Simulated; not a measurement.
Input and command of a calculation (plane waves; scalar-relativistic PAW potentials unless the input names others):

```yaml
crystal:
  lattice:
    - [2.3938246836, 0.0, 0.0]
    - [0.0, 2.3938246836, 0.0]
    - [0.0, 0.0, 2.3938451108]
  atoms:
    - { symbol: P, position: [0.0, 0.0, 0.0] }
basis:
  ecutwfc: 30
kpoints:
  mp_grid: { grid: [20, 20, 20] }
hamiltonian:
  xc: pbe
  dispersion: d3bj
scf:
  occupations: { method: fermi_dirac, width: 0.15 }
  max_iter: 60
output:
  forces: true
  eigenvalues: true
  stress: true
relax:
  adjacent_minimum: "off"
  f_tol: 0.001
  max_steps: 60
  cell: { stress_tol: 0.01, fix: [volume] }
```

```bash
dft run input.yaml --threads 1 --pin off --max-ram 3072MiB --backend cpu --events-out ev --progress --plain --runs-dir out
```

Task: What will the program do with this input?

Result: The program refuses it, because of a cutoff far too low (basis.ecutwfc: 420 → 30). With the sound run's settings it is accepted.

Abridged log:
```
Error: inconsistent input (basis.ecutwfc, kpoints): the smallest per-k basis holds n_pw = 2 plane waves (k-point 8, counted from 0 among those solved) but the deck needs at least 4 band(s) per channel, and no run solves more bands than the smallest per-k basis has plane waves; raise basis.ecutwfc until the smallest per-k basis, which caps the automatic band count, holds at least 4 plane waves
```